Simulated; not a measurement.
input.yaml

```yaml
crystal:
  lattice:
    - [-2.2194648, 2.2194648, 5.4630336]
    - [2.2194648, -2.2194648, 5.4630336]
    - [2.2194648, 2.2194648, -5.4630336]
  atoms:
    - { symbol: Hg, position: [0.095672422, 0.095672422, 0.0] }
    - { symbol: Hg, position: [0.904327578, 0.904327578, 0.0] }
    - { symbol: Br, position: [0.343441555, 0.343441555, 0.0] }
    - { symbol: Br, position: [0.656558445, 0.656558445, 0.0] }
basis:
  ecutwfc: 420
kpoints:
  mp_grid: { grid: [8, 8, 8] }
hamiltonian:
  xc: lda
scf:
  occupations: { method: gaussian, width: 0.02 }
output:
  forces: true
  stress: true
  eigenvalues: true
```

Command:
```bash
dft run input.yaml --threads 1 --pin off --max-ram 1331MiB --backend cpu --events-out ev --progress --plain --runs-dir out
```

Computed with an electronic-structure code, DFT LDA, scalar-relativistic, plane waves, PAW.

Part of what the program printed, abridged (final results; tables in files aren't shown):

```
SCF 1 converged in 7 iterations: F = -32431.526640 eV  dr2 = 1.05e-8
SCF converged after 7 iterations
Free energy (F): -32431.526640 eV
Harris-Foulkes:  -32431.526640 eV  (|F-HF|=2.13e-9)
Internal energy: -32431.526640 eV  (E = F + TS)
E sigma→0 (E₀):  -32431.526640 eV
Fermi energy:    8.292041 eV
--- Per-component energies (eV) ---
  E_band       = -1025.622132
  E_kinetic    = 1485.755801
  E_local      = -7658.280541  (includes V_loc(G=0)·N_el)
  E_nonlocal   = 306.819147
  E_hartree    = 3250.503135
  E_xc         = -961.745108
  E_vxc        = -735.586112  (∫ρ·V_xc dr)
  E_paw        = -23635.421013  (= ΣΔE_a)
  E_vpaw       = -925.342780  (= ΣTr[D̂ρ^β])
  E_aug_tail   = 0.001675  (compensation charges beyond the density's cutoff)
  E_ewald      = -5220.724943
  E_core_change = 1.565208  (= ΣΔE_core)
  E_smearing   =  0.000000  (= −TS)
--- Forces (eV/Å), atoms counted from 1 ---
  atom   1  Hg     0.00000000     0.00000000    15.57597056
  atom   2  Hg     0.00000000     0.00000000   -15.57597056
  atom   3  Br     0.00000000     0.00000000    -0.52169932
  atom   4  Br     0.00000000     0.00000000     0.52169932
--- Stress (GPa, compression-positive) ---
       -0.586772       0.000000       0.000000
        0.000000      -0.586772       0.000000
        0.000000       0.000000      41.436445
  P = ⅓ Tr σ = 13.4210 GPa (134.210 kbar)
--- Band table (eV; the first three rows and the last of 59) ---
  k-point 0: bands = ["-107.0245", "-106.9069", "-56.2668", "-55.2310", "-55.2310", "-55.0933", "-55.0933", "-55.0242", "-7.1070", "-6.3050", "-2.2310", "-0.6097", "-0.6097", "1.1256", "1.2164", "1.8537", "1.9486", "2.4788", "2.4788", "3.1452", "3.1996", "4.1917", "4.4194", "5.6187", "5.6187", "5.9533", "5.9533", "10.5954", "12.8909", "12.8909", "14.0677", "14.0735"]
  k-point 1: bands = ["-107.0245", "-106.9069", "-56.2668", "-55.2310", "-55.2310", "-55.0933", "-55.0933", "-55.0242", "-7.0463", "-6.3239", "-2.2265", "-0.6285", "-0.6150", "1.1504", "1.1619", "1.8621", "1.8853", "2.4532", "2.5568", "3.0530", "3.0789", "4.0478", "4.1838", "5.5152", "5.8665", "6.1817", "6.5797", "10.7193", "11.5978", "12.3915", "14.3537", "14.5711"]
  k-point 2: bands = ["-107.0245", "-106.9069", "-56.2668", "-55.2310", "-55.2310", "-55.0933", "-55.0933", "-55.0242", "-6.9036", "-6.3775", "-2.2176", "-0.6702", "-0.6276", "1.0796", "1.2195", "1.8462", "1.8958", "2.3795", "2.7110", "2.8028", "2.9710", "4.0317", "4.3246", "5.2766", "5.6176", "6.4307", "6.8501", "10.9837", "11.4130", "11.8948", "14.1016", "14.2165"]
  k-point 58: bands = ["-107.0245", "-106.9069", "-56.2668", "-55.2310", "-55.2310", "-55.0933", "-55.0933", "-55.0242", "-6.8470", "-6.5728", "-2.2141", "-0.6632", "-0.6632", "1.0939", "1.2406", "1.8910", "1.9201", "2.2880", "2.4611", "2.8066", "2.8066", "4.8389", "4.8389", "5.0628", "6.3589", "6.3589", "6.4168", "9.9203", "12.3220", "13.5191", "14.2528", "14.2528"]
```

The run converged.

Spin–orbit coupling is left out, which can shift energies with elements as heavy as these. Some atoms are far too close here, so the PAW spheres overlap strongly and the numbers are rough.

The LDA single point behind this (4 atoms in its input) needed 15 s on one thread (processor not recorded). The program was a development build.
